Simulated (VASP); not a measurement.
# PtS (P4_2/mmc) in VASP: further runs

The runs below take PtS through relaxation of cell and atoms, single point, with PBE+D3(BJ), PBEsol.

All numbers are computed with VASP 6.6.1; they aren't measurements. Logs are shortened: lines on timing, memory, paths and dates and some standing lists are left out, and cuts for length are marked.

### Step 1. The crystal as given

The structure is tetragonal, space group P4_2/mmc (No. 131). The conventional cell has a = 3.494 Å, b = 3.494 Å, c = 6.116 Å, α = 90.00°, β = 90.00°, γ = 90.00°. Pt (site symmetry mmm) has 4 S at 2.32 Å as nearest neighbours. Around S (site symmetry -4m2) lie 4 Pt at 2.32 Å.

The cell comes from a database or a generator and needn't be the stable form of this composition.

### Step 2. Relaxation of cell and atoms, PBE+D3(BJ)

Input file INCAR:

```
SYSTEM = PtS
  PREC = Accurate
  ENCUT = 600
  EDIFF = 1E-7
  ISMEAR = 0
  SIGMA = 0.02
  LREAL = .False.
  LASPH = .True.
  NELM = 60
  ALGO = Normal
  ISIF = 3
  LWAVE = .False.
  LCHARG = .False.
  GGA = PE
  IVDW = 12
  IBRION = 2
  NSW = 90
  EDIFFG = -0.005
```

Input file KPOINTS:

```
regular mesh
0
Gamma
  10 10 6
  0 0 0
```

Input file POSCAR:

```
PtS
1.0
    3.4944617300      0.0000000000      0.0000000000
    0.0000000000      3.4944617300      0.0000000000
    0.0000000000      0.0000000000      6.1162938900
Pt S
2 2
Direct
    0.5000000000      0.0000000000      0.5000000000
    0.0000000000      0.5000000000      0.0000000000
    0.0000000000      0.0000000000      0.7500000000
    0.0000000000      0.0000000000      0.2500000000
```

Potentials or basis: VASP PAW PBE potentials, release 64 (Pt, S).

Command:

```sh
$ cat potpaw_PBE.64/Pt/POTCAR potpaw_PBE.64/S/POTCAR > POTCAR
$ mpirun -np 1 vasp_std > vasp.out
```

OUTCAR:

```text
SYSTEM = PtS
   PREC = Accurate
   ENCUT = 600
   EDIFF = 1E-7
   ISMEAR = 0
   LREAL = .False.
   LASPH = .True.
   NELM = 60
   ISIF = 3
   GGA = PE
   IVDW = 12
   IBRION = 2
   NSW = 90
   EDIFFG = -0.005
 IVDW          = 12

 ion  position               nearest neighbor table
   1  0.500  0.000  0.500-   3 2.32   4 2.32   3 2.32   4 2.32
   2  0.000  0.500  0.000-   3 2.32   4 2.32   3 2.32   4 2.32
   3  0.000  0.000  0.750-   1 2.32   2 2.32   2 2.32   1 2.32
   4  0.000  0.000  0.250-   1 2.32   2 2.32   2 2.32   1 2.32

  LATTYP: Found a simple tetragonal cell.
 ALAT       =     3.4944617300
 C/A-ratio  =     1.7502821214

  Lattice vectors:

 A1 = (   3.4944617300,   0.0000000000,   0.0000000000)
 A2 = (   0.0000000000,   3.4944617300,   0.0000000000)
 A3 = (   0.0000000000,   0.0000000000,   6.1162938900)

Analysis of symmetry for initial positions (statically):
=====================================================================
 Subroutine PRICEL returns:
 Original cell was already a primitive cell.

 Routine SETGRP: Setting up the symmetry group for a
 simple tetragonal supercell.

 Subroutine GETGRP returns: Found 16 space group operations
 (whereof  8 operations were pure point group operations)
 out of a pool of 16 trial point group operations.

The static configuration has the point symmetry D_2h.
 The point group associated with its full space group is D_4h.

Analysis of symmetry for dynamics (positions and initial velocities):
=====================================================================
 Subroutine PRICEL returns:
 Original cell was already a primitive cell.

 Routine SETGRP: Setting up the symmetry group for a
 simple tetragonal supercell.

 Subroutine GETGRP returns: Found 16 space group operations
 (whereof  8 operations were pure point group operations)
 out of a pool of 16 trial point group operations.

The dynamic configuration has the point symmetry D_2h.
 The point group associated with its full space group is D_4h.

 Subroutine INISYM returns: Found 16 space group operations
 (whereof  8 operations are pure point group operations),
 and found     1 'primitive' translations

----------------------------------------------------------------------------------------

                                     Primitive cell

  volume of cell :      74.6877

  direct lattice vectors                    reciprocal lattice vectors
     3.494461730  0.000000000  0.000000000     0.286167106  0.000000000  0.000000000
     0.000000000  3.494461730  0.000000000     0.000000000  0.286167106  0.000000000
     0.000000000  0.000000000  6.116293890     0.000000000  0.000000000  0.163497703

  length of vectors
     3.494461730  3.494461730  6.116293890     0.286167106  0.286167106  0.163497703

  position of ions in fractional coordinates (direct lattice)
     0.500000000  0.000000000  0.500000000
     0.000000000  0.500000000  0.000000000
     0.000000000  0.000000000  0.750000000
     0.000000000  0.000000000  0.250000000

  ion indices of the primitive-cell ions
   primitive index   ion index
                 1           1
                 2           2
                 3           3
                 4           4

----------------------------------------------------------------------------------------

 KPOINTS: regular mesh

Automatic generation of k-mesh.
 Grid dimensions read from file:
 generate k-points for:   10   10    6

 Generating k-lattice:

  Cartesian coordinates                     Fractional coordinates (reciprocal lattice)
     0.028616711  0.000000000  0.000000000     0.100000000  0.000000000  0.000000000
     0.000000000  0.028616711  0.000000000     0.000000000  0.100000000  0.000000000
     0.000000000  0.000000000  0.027249617     0.000000000  0.000000000  0.166666667

  Length of vectors
     0.028616711  0.028616711  0.027249617

  Shift w.r.t. Gamma in fractional coordinates (k-lattice)
     0.000000000  0.000000000  0.000000000

 Subroutine IBZKPT returns following result:
 ===========================================

[... 42 lines left out ...]
   EFERMI_NEDOS =   21; number of points for ismear=-14 and -15
   IALGO  =     38    algorithm
   IMIX   =      4    mixing-type and parameters
     AMIX     =   0.40;   BMIX     =  1.00
     AMIX_MAG =   1.60;   BMIX_MAG =  1.00
  volume/ion in A,a.u.               =      18.67       126.00
  Fermi-wavevector in a.u.,A,eV,Ry     =   1.234171  2.332244 20.724081  1.523177
  Thomas-Fermi vector in A             =   2.368871
   LORBIT       =      0    0 simple, 1 ext, 2 COOP (PROOUT), +10 PAW based schemes
   GGA     = PE    functional components
   LHFCALC =     F    Hartree Fock is set to
   AEXX    =    0.0000 exact exchange contribution
   IVDW    =    12    specifies the selected vdW correction
   LEPSILON=     F    determine dielectric tensor
   LRPA    =     F    only Hartree local field effects (RPA)
 conjugate gradient relaxation of ions
 non-spin polarized calculation
 Gauss-broadening in eV      SIGMA  =   0.02
  energy-cutoff  :      600.00
  volume of cell :       74.69
 maximum number of plane-waves:      2524
 NGX is ok and might be reduce to    28
   NGX = 13   NGY = 13   NGZ = 25

--------------------------------------- Ionic step        1  -------------------------------------------

 number of electron      32.0000002 magnetization

 Free energy of the ion-electron system (eV)
  ---------------------------------------------------
  ext. energy  EPLUGINS =         0.00000000
  ---------------------------------------------------
  free energy    TOTEN  =       -22.14743311 eV

  energy without entropy =      -22.14743311  energy(sigma->0) =      -22.14743311

------------------------ aborting loop because EDIFF is reached ----------------------------------------

 Edisp (eV)   -1.86501

 E8    (eV) :    -0.7827

  FORCE on cell =-STRESS in cart. coord.  units (eV):
  Direction    XX          YY          ZZ          XY          YZ          ZX
  --------------------------------------------------------------------------------------
  -------------------------------------------------------------------------------------
  Total      -0.85418    -0.85418    -0.91062    -0.00000     0.00000     0.00000
  in kB     -18.32359   -18.32359   -19.53437    -0.00000     0.00000     0.00000
  external pressure =      -18.73 kB  Pullay stress =        0.00 kB
[... 233 lines left out ...]
  energy  without entropy=      -24.0184649146  energy(sigma->0) =      -24.01846491

--------------------------------------- Ionic step        7  -------------------------------------------

 number of electron      31.9999999 magnetization

 Free energy of the ion-electron system (eV)
  ---------------------------------------------------
  ext. energy  EPLUGINS =         0.00000000
  ---------------------------------------------------
  free energy    TOTEN  =       -22.12545866 eV

  energy without entropy =      -22.12545866  energy(sigma->0) =      -22.12545866

 E-fermi :   7.0362     XC(G=0): -10.9165

 val. band max:        6.9102482359   @ k =   0.5000   0.5000   0.0000
 cond. band min:       7.3476085269   @ k =   0.5000   0.5000   0.0000
 fundamental gap:      0.4373602910
 Fermi energy:         7.0362224597

 k-point     1 :       0.0000    0.0000    0.0000
  band No.  band energies     occupation
      1      -8.6122      2.00000
      2      -6.4503      2.00000
      3      -2.0202      2.00000
      4       0.5606      2.00000
      5       0.5606      2.00000
      6       2.5398      2.00000
[... 12 lines left out ...]
     19      10.6151      0.00000
[... 513 lines left out ...]
      4       0.6365      2.00000
      5       0.7314      2.00000
      6       1.7226      2.00000
[... 12 lines left out ...]
     19      11.5715      0.00000
     20      12.1793      0.00000

 [... further k-points ...]

------------------------ aborting loop because EDIFF is reached ----------------------------------------

 Edisp (eV)   -1.89315

 E8    (eV) :    -0.7946

  FORCE on cell =-STRESS in cart. coord.  units (eV):
  Direction    XX          YY          ZZ          XY          YZ          ZX
  --------------------------------------------------------------------------------------
  -------------------------------------------------------------------------------------
  Total       0.00151     0.00151     0.00104     0.00000     0.00000     0.00000
  in kB       0.03294     0.03294     0.02269     0.00000     0.00000     0.00000
  external pressure =        0.03 kB  Pullay stress =        0.00 kB
[... 19 lines left out ...]
  FREE ENERGIE OF THE ION-ELECTRON SYSTEM (eV)
  ---------------------------------------------------
  free  energy   TOTEN  =       -24.0186055502 eV

  energy  without entropy=      -24.0186055502  energy(sigma->0) =      -24.01860555

 reached required accuracy - stopping structural energy minimisation
```

It took 5 min on 1 thread of Intel Xeon Platinum 8488C (Sapphire Rapids), shared host; peak memory 0.31 GiB.

What came out:

```yaml
Free_energy: -24.0186 eV
Relaxed_volume: 18.41 Å³/atom
Relaxed_cell: a = 3.471 Å, b = 3.471 Å, c = 6.111 Å, α = 90.00°, β = 90.00°, γ = 90.00°
Space_group_after_relaxing_to_0.05_Å: P4_2/mmc (No. 131)
Energy_gained_by_relaxing: 1.5 meV/atom
Ionic_steps: 7
Pressure_after_relaxing: 0.0 GPa
Band_gap_on_the_k_mesh: 0.44 eV, direct
Dispersion_energy_per_atom: -0.473 eV
```

Step by step:
| step | energy change (eV) | largest force (eV/Å) | pressure (GPa) | volume (Å³) |
| --- | --- | --- | --- | --- |
| 1 | 0.0000 | 0.0000 | -1.87 | 74.69 |
| 2 | 0.0080 | 0.0000 | 3.12 | 72.35 |
| 3 | -0.0055 | 0.0000 | -0.01 | 73.76 |
| 4 | -0.0060 | 0.0000 | 0.00 | 73.70 |
| 5 | -0.0061 | 0.0000 | 0.00 | 73.66 |
| 6 | -0.0060 | 0.0000 | 0.01 | 73.58 |
| 7 | -0.0062 | 0.0000 | 0.00 | 73.64 |

Final structure:
```
CELL_PARAMETERS angstrom
3.47119 0.00000 0.00000
0.00000 3.47119 0.00000
0.00000 0.00000 6.11140
ATOMIC_POSITIONS crystal
Pt 0.50000 0.00000 0.50000
Pt 0.00000 0.50000 0.00000
S 0.00000 0.00000 0.75000
S 0.00000 0.00000 0.25000
```

Levels at points of the mesh, in eV from the valence-band top:
| k point | band 12 | band 13 | band 14 | band 15 | band 16 | band 17 | band 18 | band 19 | band 20 |
| --- | --- | --- | --- | --- | --- | --- | --- | --- | --- |
| (0.00, 0.00, 0.00) | -2.21 | -2.15 | -1.98 | -1.85 | -1.57 | 3.43 | 3.43 | 3.70 | 5.25 |
| (0.50, 0.00, 0.00) | -2.33 | -2.14 | -0.98 | -0.44 | -0.37 | 1.30 | 2.61 | 2.79 | 5.05 |
| (0.50, 0.50, 0.00) | -2.37 | -2.37 | -1.94 | 0.00 | 0.00 | 0.44 | 1.30 | 4.29 | 5.89 |
| (0.00, 0.00, 0.50) | -2.32 | -2.00 | -2.00 | -0.34 | -0.34 | 1.47 | 1.47 | 5.74 | 5.74 |
| (0.50, 0.00, 0.50) | -2.35 | -2.06 | -1.91 | -1.87 | -0.53 | 2.13 | 3.48 | 3.79 | 5.61 |
| (0.50, 0.50, 0.50) | -2.41 | -1.17 | -1.17 | -0.21 | -0.21 | 1.70 | 1.70 | 3.35 | 3.35 |

Caveat: spin-orbit coupling is left out, which moves the levels of the heavy elements. A k mesh can miss the band edges.

### Step 3. Relaxation of cell and atoms, PBEsol

INCAR: that of step 2 with these lines changed.

```diff
@@ -2,3 +2,3 @@
   PREC = Accurate
-  ENCUT = 600
+  ENCUT = 300
   EDIFF = 1E-7
@@ -13,4 +13,3 @@
   LCHARG = .False.
-  GGA = PE
-  IVDW = 12
+  GGA = PS
   IBRION = 2
```

KPOINTS is that of step 2.

POSCAR is that of step 2.

Potentials or basis: VASP PAW PBE potentials, release 64 (Pt, S).

Command:

```sh
$ cat potpaw_PBE.64/Pt/POTCAR potpaw_PBE.64/S/POTCAR > POTCAR
$ mpirun -np 1 vasp_std > vasp.out
```

Run time: 1.8 min. Hardware: 1 thread of Intel Xeon Platinum 8488C (Sapphire Rapids), shared host; peak memory 0.17 GiB.

It converged, with:

- Free energy: -24.4932 eV
- Relaxed volume: 18.23 Å³/atom
- Relaxed cell: a = 3.466 Å, b = 3.466 Å, c = 6.069 Å, α = 90.00°, β = 90.00°, γ = 90.00°
- Space group after relaxing (to 0.05 Å): P4_2/mmc (No. 131)
- Energy gained by relaxing: 5.2 meV/atom
- Ionic steps: 6
- Pressure after relaxing: 0.0 GPa
- Band gap on the k mesh: 0.47 eV, direct

The path:
| step | energy change (eV) | largest force (eV/Å) | pressure (GPa) | volume (Å³) |
| --- | --- | --- | --- | --- |
| 1 | 0.0000 | 0.0000 | -3.66 | 74.69 |
| 2 | 0.0442 | 0.0000 | 7.31 | 70.17 |
| 3 | -0.0205 | 0.0000 | -0.07 | 73.01 |
| 4 | -0.0205 | 0.0000 | 0.00 | 72.98 |
| 5 | -0.0206 | 0.0000 | 0.02 | 72.94 |
| 6 | -0.0207 | 0.0000 | 0.03 | 72.90 |

Final structure:
```yaml
crystal:
  lattice:
    - [3.46592, 0.00000, 0.00000]
    - [0.00000, 3.46592, 0.00000]
    - [0.00000, 0.00000, 6.06868]
  atoms:
    - { symbol: Pt, position: [0.50000, 0.00000, 0.50000] }
    - { symbol: Pt, position: [0.00000, 0.50000, 0.00000] }
    - { symbol: S, position: [0.00000, 0.00000, 0.75000] }
    - { symbol: S, position: [0.00000, 0.00000, 0.25000] }
```

Levels at points of the mesh, in eV from the valence-band top:
| k point | band 12 | band 13 | band 14 | band 15 | band 16 | band 17 | band 18 | band 19 | band 20 |
| --- | --- | --- | --- | --- | --- | --- | --- | --- | --- |
| (0.00, 0.00, 0.00) | -2.24 | -2.20 | -1.99 | -1.88 | -1.51 | 3.52 | 3.52 | 3.74 | 5.12 |
| (0.50, 0.00, 0.00) | -2.39 | -2.17 | -0.97 | -0.45 | -0.35 | 1.21 | 2.68 | 2.84 | 5.01 |
| (0.50, 0.50, 0.00) | -2.41 | -2.41 | -1.95 | 0.00 | 0.00 | 0.47 | 1.13 | 4.35 | 5.83 |
| (0.00, 0.00, 0.50) | -2.33 | -2.04 | -2.04 | -0.33 | -0.33 | 1.47 | 1.47 | 5.75 | 5.75 |
| (0.50, 0.00, 0.50) | -2.40 | -2.07 | -1.93 | -1.89 | -0.53 | 2.18 | 3.57 | 3.73 | 5.69 |
| (0.50, 0.50, 0.50) | -2.47 | -1.15 | -1.15 | -0.21 | -0.21 | 1.72 | 1.72 | 3.24 | 3.24 |

Caveat: the cutoff is under 1.25 times the usual one of these potentials, so pressure, stress and relaxed cells hold a basis-set (Pulay) error; the PAW data sets were made with another functional, which shifts forces and pressure a little; spin-orbit coupling is left out, which moves the levels of the heavy elements.

### Step 4. Relaxation of cell and atoms, PBEsol

INCAR: that of step 3 with these lines changed.

```diff
@@ -2,3 +2,3 @@
   PREC = Accurate
-  ENCUT = 300
+  ENCUT = 600
   EDIFF = 1E-7
```

Input file KPOINTS:

```
regular mesh
0
Gamma
  4 4 2
  0 0 0
```

POSCAR is that of step 3.

Command:

```sh
$ cat potpaw_PBE.64/Pt/POTCAR potpaw_PBE.64/S/POTCAR > POTCAR
$ mpirun -np 1 vasp_std > vasp.out
```

Wall time 69 s (1 thread of Intel Xeon Platinum 8488C (Sapphire Rapids), shared host); peak memory 0.2 GiB.

The run converged. Its results:

| Property | Result |
| --- | --- |
| Free energy | -24.3400 eV |
| Relaxed volume | 18.44 Å³/atom |
| Relaxed cell | a = 3.492 Å, b = 3.492 Å, c = 6.048 Å, α = 90.00°, β = 90.00°, γ = 90.00° |
| Space group after relaxing (to 0.05 Å) | P4_2/mmc (No. 131) |
| Energy gained by relaxing | 2.6 meV/atom |
| Ionic steps | 9 |
| Pressure after relaxing | 0.0 GPa |
| Band gap on the k mesh | 0.46 eV, direct |

Step by step:
```
step  energy change (eV)  largest force (eV/Å)  pressure (GPa)  volume (Å³)
   1              0.0000                0.0000           -2.32        74.69
   2              0.0179                0.0000            4.67        71.79
   3             -0.0095                0.0000            0.11        73.60
   4             -0.0095                0.0000            0.17        73.58
   5             -0.0101                0.0000            0.09        73.67
   6             -0.0102                0.0000            0.03        73.75
   7             -0.0102                0.0000            0.03        73.75
   8             -0.0102                0.0000           -0.06        73.79
   9             -0.0102                0.0000            0.00        73.76
```

Final structure:
```
CELL_PARAMETERS angstrom
3.49245 0.00000 0.00000
0.00000 3.49245 0.00000
0.00000 0.00000 6.04756
ATOMIC_POSITIONS crystal
Pt 0.50000 0.00000 0.50000
Pt 0.00000 0.50000 0.00000
S 0.00000 0.00000 0.75000
S 0.00000 0.00000 0.25000
```

Levels at points of the mesh, in eV from the valence-band top:
| k point | band 14 | band 15 | band 16 | band 17 | band 18 | band 19 |
| --- | --- | --- | --- | --- | --- | --- |
| (0.00, 0.00, 0.00) | -1.88 | -1.84 | -1.35 | 3.53 | 3.53 | 3.71 |
| (0.50, 0.00, 0.00) | -0.91 | -0.43 | -0.33 | 1.33 | 2.71 | 2.84 |
| (0.50, 0.50, 0.00) | -1.86 | 0.00 | 0.00 | 0.46 | 1.18 | 4.30 |
| (0.00, 0.00, 0.50) | -2.00 | -0.31 | -0.31 | 1.50 | 1.50 | 5.70 |
| (0.50, 0.00, 0.50) | -1.87 | -1.80 | -0.52 | 2.14 | 3.57 | 3.82 |
| (0.50, 0.50, 0.50) | -1.07 | -0.21 | -0.21 | 1.69 | 1.69 | 3.29 |

Caveat: the k mesh is coarse (spacing up to 0.51 Å⁻¹), so the values aren't converged; the PAW data sets were made with another functional, which shifts forces and pressure a little; spin-orbit coupling is left out, which moves the levels of the heavy elements. PBEsol gaps usually lie below the measured ones, often by a third to a half.

### Step 5. Single point, PBEsol

Input file INCAR:

```
SYSTEM = PtS
ALGO = Normal ; EDIFF = 1E-7
ENCUT = 520 ; GGA = PS
ISIF = 2 ; ISMEAR = 0
LASPH = .TRUE. ; LCHARG = .FALSE.
LREAL = .FALSE. ; LWAVE = .FALSE.
NELM = 60 ; PREC = Accurate
SIGMA = 0.02
```

Input file KPOINTS:

```
k-points
0
G
  10 10 6
  0 0 0
```

POSCAR is that of step 4.

Command:

```sh
$ cat potpaw_PBE.64/Pt/POTCAR potpaw_PBE.64/S/POTCAR > POTCAR
$ mpirun -np 1 vasp_std > vasp.out
```

It took 63 s on 1 thread of Intel Xeon Platinum 8488C (Sapphire Rapids), shared host; peak memory 0.26 GiB.

It converged, with:

```yaml
Free_energy: -24.4697 eV
Pressure: -3.1 GPa
Band_gap_on_the_k_mesh: 0.36 eV, direct
```

Stress tensor (GPa, compression positive):
```
-2.65  0.00  0.00
 0.00 -2.65  0.00
 0.00  0.00 -4.07
```

Levels at points of the mesh, in eV from the valence-band top:
| k point | band 14 | band 15 | band 16 | band 17 | band 18 | band 19 |
| --- | --- | --- | --- | --- | --- | --- |
| (0.00, 0.00, 0.00) | -1.92 | -1.81 | -1.48 | 3.39 | 3.39 | 3.54 |
| (0.50, 0.00, 0.00) | -0.94 | -0.43 | -0.35 | 1.29 | 2.60 | 2.73 |
| (0.50, 0.50, 0.00) | -1.88 | 0.00 | 0.00 | 0.36 | 1.25 | 4.20 |
| (0.00, 0.00, 0.50) | -1.97 | -0.33 | -0.33 | 1.45 | 1.45 | 5.59 |
| (0.50, 0.00, 0.50) | -1.86 | -1.81 | -0.52 | 2.03 | 3.44 | 3.76 |
| (0.50, 0.50, 0.50) | -1.12 | -0.21 | -0.21 | 1.62 | 1.62 | 3.29 |

Caveat: the PAW data sets were made with another functional, which shifts forces and pressure a little; spin-orbit coupling is left out, which moves the levels of the heavy elements. A k mesh can miss the band edges.

### Step 6. Overview

```tsv
task	level	cell	k mesh	cutoff (eV)	mesh quality	gap on the mesh (eV)	pressure (GPa)	relaxed volume (Å³/atom)
relaxation of cell and atoms	PBE+D3(BJ)	relaxed	10 × 10 × 6	600	not flagged	0.44	0.0	18.41
relaxation of cell and atoms	PBEsol	relaxed	10 × 10 × 6	300	not flagged	0.47	0.0	18.23
relaxation of cell and atoms	PBEsol	relaxed	4 × 4 × 2	600	coarse	0.46	0.0	18.44
single point	PBEsol	as given	10 × 10 × 6	520	not flagged	0.36	-3.1	-
```

Alike in all rows: potentials or basis VASP PAW PBE potentials, release 64 (Pt, S); no spin polarisation; smearing gaussian 0.02 eV.

Caveats: some runs use coarse meshes; spin-orbit coupling is left out, which moves the levels of the heavy elements; the PAW data sets were made with another functional, which shifts forces and pressure a little (some runs); the cutoff is under 1.25 times the usual one of these potentials, so pressure, stress and relaxed cells hold a basis-set (Pulay) error (some runs).

Total energies depend on the potentials used, so only differences within one code and one set of settings carry meaning.
